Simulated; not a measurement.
A plane-wave DFT run (scalar-relativistic PAW potentials unless the input names others): input and command.

```yaml
crystal:
  lattice:
    - [9.5199614268, 0.0, 0.0]
    - [0.0, 2.9757553183, 0.0]
    - [0.0, 0.0, 4.9701988129]
  atoms:
    - { symbol: Ti, position: [0.1378099423, 0.25, 0.9188418011] }
    - { symbol: Ti, position: [0.8621900577, 0.75, 0.0811581989] }
    - { symbol: Ti, position: [0.3621900577, 0.75, 0.4188418011] }
    - { symbol: Ti, position: [0.6378099423, 0.25, 0.5811581989] }
    - { symbol: O, position: [0.2665934495, 0.25, 0.6333891596] }
    - { symbol: O, position: [0.7334065505, 0.75, 0.3666108404] }
    - { symbol: O, position: [0.2334065505, 0.75, 0.1333891596] }
    - { symbol: O, position: [0.7665934495, 0.25, 0.8666108404] }
    - { symbol: O, position: [0.9696409657, 0.25, 0.2033403145] }
    - { symbol: O, position: [0.0303590343, 0.75, 0.7966596855] }
    - { symbol: O, position: [0.5303590343, 0.75, 0.7033403145] }
    - { symbol: O, position: [0.4696409657, 0.25, 0.2966596855] }
basis:
  ecutwfc: 420
kpoints:
  mp_grid: { grid: [4, 8, 6] }
hamiltonian:
  xc: pbe
scf:
  occupations: { method: gaussian, width: 0.02 }
  max_iter: 60
output:
  forces: true
  eigenvalues: true
  stress: true
magnetization:
  spin_polarized: many
```

```bash
dft run input.yaml --threads 2 --pin off --max-ram 5120MiB --backend cpu --events-out ev --progress --plain --runs-dir out
```

Problem. What is wrong with this input?

Solution. The program refuses it, because of a value of the wrong type (magnetization.spin_polarized: not typed → "many"). Without that key it is accepted.

Abridged log:
```
Error: YAML parse error: error: line 33 column 19: invalid boolean (strict mode expects true/false)
  --> <input>:33:19
   |
31 |   stress: true
32 | magnetization:
33 |   spin_polarized: many
   |                   ^ invalid boolean (strict mode expects true/false)
```